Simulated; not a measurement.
## Straining TiZn3

Computed with DFT PBEsol, scalar-relativistic, plane waves, PAW. (420 eV cutoff, 14×14×14 k-mesh, Gaussian smearing of 0.10 eV, no spin polarisation)

The relaxed crystal:

```
Ti Zn
1.0
     3.85518    0.00000    0.00000
     0.00000    3.85518    0.00000
     0.00000    0.00000    3.85518
Ti Zn
1 3
Direct
  0.00000 0.00000 0.00000
  0.00000 0.50000 0.50000
  0.50000 0.00000 0.50000
  0.50000 0.50000 0.00000
```

Deformation: biaxial strain in the a-b plane, with the length and tilt of c and the atoms relaxed, all within the symmetry that the strain leaves. Energies are extrapolated to zero smearing.

**Question.** Give the structure at -4.0 %.

**Answer.**
```
Ti Zn
1.0
     3.70097    0.00000    0.00000
     0.00000    3.70097    0.00000
     0.00000    0.00000    4.02349
Ti Zn
1 3
Direct
  0.00000 0.00000 0.00000
  0.00000 0.50000 0.50000
  0.50000 0.00000 0.50000
  0.50000 0.50000 0.00000
```
Space group P4/mmm (123), 22.6 meV/atom over the relaxed crystal.

Wall times with 4 atoms in the input, where recorded: PBEsol single point, 15 s on one thread of Arm Neoverse V1; PBEsol cell relaxation (6 runs), 2.4 to 3.8 min each on one thread of Arm Neoverse V2. This isn't a like-for-like benchmark. The hosts were shared with other jobs. The program was a development build.
